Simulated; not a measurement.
What moves the pressure of CsCl?

```
CELL_PARAMETERS angstrom
0.00000 3.51000 3.51000
3.51000 0.00000 3.51000
3.51000 3.51000 0.00000
ATOMIC_POSITIONS crystal
Cs 0.00000 0.00000 0.00000
Cl 0.50000 0.50000 0.50000
```

Atom numbers follow the list: Cs1, Cl2.

The cell is COD entry 9008620, as deposited and not checked against the literature; nothing was relaxed.

Computed with DFT, PBE, all-electron LAPW, scalar-relativistic.

Sampling and basis: a Γ-centred 6×6×6 k mesh, Fermi–Dirac smearing of 0.02 eV, basis error target 0.5 meV/atom, no spin polarisation.

Spin–orbit coupling is off unless a change turns it on.

In this reference run the pressure is 0.3 GPa (positive in compression). Each change below is made alone, on the same k mesh, with fractional coordinates held unless an atom is moved; x, y and z are the Cartesian axes.

(1) One change shifts the pressure by +0.4 GPa. Which?
A. z strained by -2 % at fixed volume
B. functional pbesol
C. functional r2scan
D. functional lda
E. volume scaled by 0.975

Results:

(1) E. The others give: functional r2scan, -0.4 GPa; functional pbesol, -1.0 GPa; functional lda, -2.0 GPa; z strained by -2 % at fixed volume, 0.0 GPa.

Cost: 6 timed runs behind this (inputs of 2 atoms) took 2.9 to 9.6 s of wall time each (median 6.3 s), on one thread of Arm Neoverse V1 (where recorded). Launch command of the longest: `dft run input.yaml --threads 1 --pin off --max-ram 2048MiB --backend cpu --events-out ev --progress --plain --runs-dir out`. Some hosts were shared, and the program was a development build.
